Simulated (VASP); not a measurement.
# HfS₂: relaxation with set parts of the cell free, by functional and free to move

HfS₂, P1 (no. 1), 3 atoms in the cell.

| Functional | Free to move | Volume (Å³/atom) | Pressure in a fresh run at the final cell (GPa) | Pressure printed at the end of the relaxation (GPa) | Ionic steps, all stages | Electronic steps, all stages |
|---|---|---|---|---|---|---|
| PBEsol | atoms | 23.532 | -1.99 | -1.99 | 11 | 83 |
| PBEsol | atoms, shape and volume | 22.118 | -0.02 | -0.02 | 27 | 187 |
| PBEsol | atoms and shape at fixed volume | 23.532 | -0.52 | -0.52 | 15 | 107 |
| PBEsol | atoms and volume | 22.286 | -0.02 | -0.02 | 15 | 113 |
| PBEsol | atoms and the z components of the lattice | 22.836 | -1.94 | -1.94 | 23 | 156 |
| PBEsol | atoms and the x and y components of the lattice | 22.691 | -0.13 | -0.13 | 14 | 105 |
| PBEsol | atoms and the y and z components of the lattice | 22.356 | -0.71 | -0.71 | 22 | 159 |
| PBE | atoms | 23.532 | 0.13 | 0.13 | 9 | 72 |
| PBE | atoms, shape and volume | 25.476 | 0.02 | 0.02 | 48 | 313 |
| PBE | atoms and shape at fixed volume | 23.532 | 0.69 | 0.69 | 15 | 105 |
| PBE | shape alone | 23.532 | 0.06 | 0.06 | 11 | 80 |
| PBE | shape and volume | 23.549 | 0.00 | 0.00 | 13 | 89 |
| PBE | volume alone | 23.522 | 0.00 | -0.02 | 7 | 56 |
| PBE | atoms and volume | 23.587 | 0.00 | 0.00 | 11 | 88 |
| PBE | atoms and the z components of the lattice | 25.676 | -0.27 | -0.28 | 39 | 259 |
| PBE | atoms and the x and y components of the lattice | 23.461 | 0.25 | 0.25 | 12 | 93 |
| PBE | atoms and the y and z components of the lattice | 25.477 | 0.01 | 0.01 | 47 | 306 |

Limits: the start was distorted on purpose (random strain, atoms moved at random), so the space group given is the start's and not the crystal's; the crystal is layered and the functional holds no dispersion, so the layer spacing and the volume aren't physical.

## Input of the first row

INCAR.step1:
```
PREC = Accurate ; ENCUT = 350
EDIFF = 1E-6 ; ISMEAR = 0
SIGMA = 0.05 ; LREAL = F
LASPH = T ; NELM = 100
ALGO = Normal ; LWAVE = F
LCHARG = F ; GGA = PS
IBRION = 2 ; NSW = 60
ISIF = 2 ; EDIFFG = -0.01
POTIM = 0.5 ; ISYM = 0
KPAR = 4
```

INCAR.step3, as INCAR.step1 but for:
```
- IBRION = 2
- NSW = 60
- EDIFFG = -0.01
- POTIM = 0.5
+ NSW = 0
```

KPOINTS:
```
k-points
0
Gamma
  5 5 3
```

POSCAR.step1:
```
HfS2
1.0
    3.6522420000     -0.0087630000     -0.0037580000
   -1.8337100000      3.1849600000      0.0180730000
   -0.0062530000      0.0311100000      6.0776390000
Hf S
1 2
Direct
    0.0110900000      0.0007660000     -0.0003820000
    0.3241140000      0.6686590000      0.2365510000
    0.6647950000      0.3305750000      0.7638310000
```

POSCAR.step3:
```
HfS2
1.0
    3.6522420000     -0.0087630000     -0.0037580000
   -1.8337100000      3.1849600000      0.0180730000
   -0.0062530000      0.0311100000      6.0776390000
Hf S
1 2
Direct
    0.0000095586      0.0000553156      0.9999991747
    0.3308786360      0.6613376095      0.2323208641
    0.6691108054      0.3386070749      0.7676799612
```

Commands (each step's output is kept before the next begins):
```
cat potpaw_PBE.64/Hf_pv/POTCAR potpaw_PBE.64/S/POTCAR > POTCAR
cp INCAR.step1 INCAR
cp POSCAR.step1 POSCAR
mpirun -np 4 vasp_std > vasp.out
cp CONTCAR POSCAR
mpirun -np 4 vasp_std > vasp.out
cp CONTCAR POSCAR
cp INCAR.step3 INCAR
cp POSCAR.step3 POSCAR
mpirun -np 4 vasp_std > vasp.out
```

Changes of the last row against the first:
```
(step 1)
- GGA = PS
- NSW = 60
- ISIF = 2
+ NSW = 80
+ ISIF = 3
+ LATTICE_CONSTRAINTS = .FALSE. .TRUE. .TRUE.
(step 2)
- GGA = PS
- NSW = 60
- ISIF = 2
+ NSW = 80
+ ISIF = 3
+ LATTICE_CONSTRAINTS = .FALSE. .TRUE. .TRUE.
(step 3)
- GGA = PS
```

VASP 6.6.1 took 26 s on 4 cores (Intel Xeon 6975P-C (Granite Rapids)), a shared host.
